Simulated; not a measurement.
The system is BeS.

```
CELL_PARAMETERS angstrom
0.00000 2.42500 2.42500
2.42500 0.00000 2.42500
2.42500 2.42500 0.00000
ATOMIC_POSITIONS crystal
S 0.75000 0.75000 0.75000
Be 0.00000 0.00000 0.00000
```

Base run:

* Program: an electronic-structure code
* Functional: PBEsol
* Potentials or basis: all-electron LAPW, scalar-relativistic
* Cutoff: 225 eV (chosen from the basis error)
* Basis error allowed: 0.001 eV/atom
* k mesh: 9 × 9 × 9
* Occupations: fermi-dirac, width 0.05 eV
* Spin: no spin polarisation

Its results: band gap on the k mesh 3.02 eV, indirect (least direct gap 5.59 eV); pressure -0.8 GPa.

The run is repeated on the same cell with these changes: functional from PBEsol to r2SCAN. What comes out?

Band gap on the k mesh 3.66 eV, indirect (least direct gap 6.23 eV); pressure 1.2 GPa.

r2SCAN gives the wider gap, since meta-GGAs in the generalised Kohn-Sham scheme recover part of the derivative discontinuity.

Caveats: the mesh misses the band edges, which the band path finds closer together.

Wall times with 2 atoms in the input: PBEsol band structure, 1.9 s; r2SCAN band structure, 2.5 s. They ran on one thread of AMD EPYC 9B45 (Zen 5). Each time covers all that its run computed. The hosts were shared with other jobs. The program was a development build.
